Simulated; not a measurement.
# Gd2CCl (R-3m): zero-pressure volume and bulk modulus with BLYP + D3(BJ)

One table from this session's results is given with a row withheld; the runs are named, their logs left out.

Computed with an electronic-structure code (DFT BLYP + D3(BJ) with U = 6 eV on Gd 4f, scalar-relativistic, plane waves, PAW, unless a step's input says otherwise).

6 further runs of the same task are left out: 1 that didn't finish, 5 set aside as unsound or not needed.

## The starting structure

Symmetry: R-3m, No. 166, trigonal system. Conventional cell: a = 3.693 Å, b = 3.693 Å, c = 20.616 Å, α = 90.00°, β = 90.00°, γ = 120.00°. Around C (site symmetry -3m) lie 6 Gd at 2.50 Å. Cl (site symmetry -3m) is surrounded by 6 Gd at 3.02 Å. Around Gd (site symmetry 3m) lie 3 C at 2.50 Å and 3 Cl at 3.02 Å.

As a file:

```cif
data_structure
_symmetry_space_group_name_H-M 'R-3m:H'
_symmetry_Int_Tables_number 166
_cell_length_a 3.6932
_cell_length_b 3.6932
_cell_length_c 20.6158
_cell_angle_alpha 90.000
_cell_angle_beta 90.000
_cell_angle_gamma 120.000
_cell_volume 243.53
loop_
_atom_site_label
_atom_site_type_symbol
_atom_site_symmetry_multiplicity
_atom_site_Wyckoff_symbol
_atom_site_fract_x
_atom_site_fract_y
_atom_site_fract_z
_atom_site_occupancy
C1 C 3 b 0.66667 0.33333 0.83333 1
Cl1 Cl 3 a 0.00000 0.00000 0.00000 1
Gd1 Gd 6 c 0.00000 0.00000 0.77014 1
```

At PBE+U (U_eff = 6 eV on Gd 4f), an earlier run found 1.02 GPa for this cell of 20.294 Å³/atom (8×8×8 mesh), no gap, moments in the atoms' spheres C -0.16; Gd 7.00 μB.

Set-up of the first run:

The input, input.yaml:

```yaml
crystal:
  lattice:
    - [1.8466214968, 1.0661474183, 6.8719360676]
    - [-1.8466214968, 1.0661474183, 6.8719360676]
    - [0.0, -2.1322948366, 6.8719360676]
  atoms:
    - { symbol: C, position: [0.5, 0.5, 0.5] }
    - { symbol: Cl, position: [0.0, 0.0, 0.0] }
    - { symbol: Gd, position: [0.7701423941, 0.7701423941, 0.7701423941], spin: 7.7 }
    - { symbol: Gd, position: [0.2298576059, 0.2298576059, 0.2298576059], spin: 7.7 }
basis:
  ecutwfc: 420
  ecutrho_ratio: 4
kpoints:
  mp_grid: { grid: [8, 8, 8] }
hamiltonian:
  xc: blyp
  dispersion: d3bj
  hubbard: { sites: [{ species: Gd, l: f, u_eff: 6.0 }] }
scf:
  occupations: { method: gaussian, width: 0.05 }
  lower_state_search: "off"
output:
  forces: true
  stress: true
  eigenvalues: true
  populations: true
magnetization:
  spin_polarized: true
relax:
  f_tol: 0.02
  max_steps: 40
  cell: { stress_tol: 0.2, fix: [volume] }
checkpoint:
  read: start.run
  write: ck
  compress: false
  write_wavefunctions: false
  write_every: 100000
```

start.run holds the state of a PBE+U run on this cell.

Launch:

```bash
dft run input.yaml --threads 4 --pin off --max-ram 6144MiB --backend cpu --events-out ev --progress --plain --runs-dir out
```

Steps of the session up to this table: At the given cell; Stepping to 19.950 Å³/atom; Stepping to 19.590 Å³/atom; Volume × 0.98 of the new zero; Volume × 1.02 of the new zero; Volume × 0.96 of the new zero; Volume × 1.04 of the new zero.

One table of the session follows, with a row left open; its other results are not shown here.

It belongs to the step «Energy and pressure against volume». 

```
volume (Å³/atom)  energy (meV/atom)  pressure (GPa)
          18.806               8.65            3.69
          19.198                  ?               ?
          19.590               0.00            0.04
          19.982               1.85           -1.50
          20.374               7.16           -2.82
```

Estimate the missing values for volume (Å³/atom) = 19.198.

Worked estimate for «energy (meV/atom)». A straight line through the neighbours (18.806, 8.65) and (19.590, 0.00) gives 8.65 + (0.00 − 8.65) × (19.198 − 18.806) / (19.590 − 18.806) = 4.33; a parabola fitted to 3 rows on both sides gives 2.27.

The run gave: energy (meV/atom): 2.07; pressure (GPa): 1.75. In «energy (meV/atom)» the line misses by +2.26 and the parabola by +0.20.

Limits of these values: Warnings in the runs' records: filled band counts differ across k points.

Timing: 8 of the runs behind this (inputs of 4 atoms) took 25 to 50 s of wall time each (median 34 s), on 4 threads of Arm Neoverse V2. Among them: PBE+U fixed-volume relaxation, 25 s. The hosts were shared with other jobs. The program was a development build.
